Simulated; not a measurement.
TaPbSe$_{2}$: levels along high-symmetry lines

```xyz
4
Lattice="3.4400 0.0000 0.0000 -1.7200 2.9791 0.0000 0.0000 0.0000 9.3500" Properties=species:S:1:pos:R:3 pbc="T T T"
Ta    0.0000    0.0000    4.6750
Pb    1.7200    0.9930    0.0000
Se    1.7200    0.9930    2.8985
Se    1.7200    0.9930    6.4515
```

Atom numbers follow the list: Ta1, Pb2, Se3, Se4.

The cell comes from COD entry 1537921, which wasn't checked; take it as a given geometry.

Spin polarisation is left out, and whether a magnetic state lies lower isn't shown here.

Spin–orbit coupling is left out, though it moves levels of the heavy atoms by tenths of an eV or more.

Computed with an electronic-structure code, DFT, PBE, all-electron LAPW, scalar-relativistic.

The runs use a Γ-centred 9×9×3 k mesh, Fermi–Dirac smearing of 0.01 eV, basis error target 1 meV/atom, no spin polarisation.

Points in fractions of the reciprocal vectors of this cell: Γ (0, 0, 0), M (0.5, 0, 0), K (0.333, 0.333, 0), A (0, 0, 0.5), L (0.5, 0, 0.5), H (0.333, 0.333, 0.5). The path joins them by straight lines in the order Γ–M–K–Γ–A–L–H–A–L; legs that retrace an earlier one aren't tabulated. Energies are in eV from the Fermi level.

(1) Metal or insulator at this level of theory?

(2) Tabulate bands 61 to 66, counted from the lowest band of the run, along the path.

Answers

(1) No gap opens: metallic or semimetallic.

(2) 
```tsv
k (1/Å)	point	band 61	band 62	band 63	band 64	band 65	band 66
0.00	Γ	-0.96	-0.96	0.21	2.41	2.47	2.47
0.26		-1.56	-1.30	0.05	1.88	2.08	2.34
0.53		-1.94	-1.44	-0.56	1.19	1.73	2.29
0.79		-2.42	-1.70	-1.31	-0.60	2.08	2.67
1.05	M	-2.91	-2.60	-1.30	-0.58	2.36	3.02
1.21		-2.82	-2.72	-1.86	-0.31	2.49	2.84
1.36		-2.98	-2.81	-2.49	-0.01	1.41	2.73
1.51		-3.25	-3.20	-2.00	-0.25	0.47	2.40
1.66	K	-3.43	-3.16	-1.29	-1.26	0.57	2.20
1.97		-3.12	-2.84	-1.48	-0.01	0.82	2.36
2.27		-2.10	-1.94	-0.52	0.89	1.82	1.98
2.58		-1.68	-1.39	-0.01	1.83	2.00	2.31
2.88	Γ	-0.96	-0.96	0.21	2.41	2.47	2.47
2.97		-0.96	-0.96	0.07	2.30	2.48	2.48
3.05		-0.97	-0.97	-0.33	2.11	2.50	2.50
3.13		-0.98	-0.98	-0.92	1.99	2.53	2.53
3.22	A	-1.42	-0.98	-0.98	1.95	2.55	2.55
3.48		-1.36	-1.32	-1.20	1.20	2.43	2.49
3.74		-1.93	-1.42	-0.88	0.65	1.33	2.38
4.01		-2.31	-1.27	-1.13	-1.05	1.53	2.75
4.27	L	-2.62	-1.83	-1.24	-1.06	2.63	2.92
4.42		-2.62	-1.88	-1.82	-0.68	2.45	2.47
4.58		-2.80	-2.38	-1.83	-0.28	1.17	2.12
4.73		-3.52	-2.04	-1.76	-0.14	0.13	1.97
4.88	H	-3.63	-1.98	-1.35	-0.98	0.35	2.07
5.18		-3.09	-2.18	-1.04	-0.14	0.66	1.21
5.49		-1.90	-1.68	-0.58	0.55	0.95	2.44
5.79		-1.67	-1.24	-1.13	1.07	2.36	2.43
6.10	A	-1.42	-0.98	-0.98	1.95	2.55	2.55
```

The run behind this (4 atoms in its input) took 4.2 min of wall time on one thread (processor not recorded). Launch command: `dft run input.yaml --threads 1 --pin off --max-ram 3072MiB --backend cpu --events-out ev --progress --plain --runs-dir out`. The program was a development build.
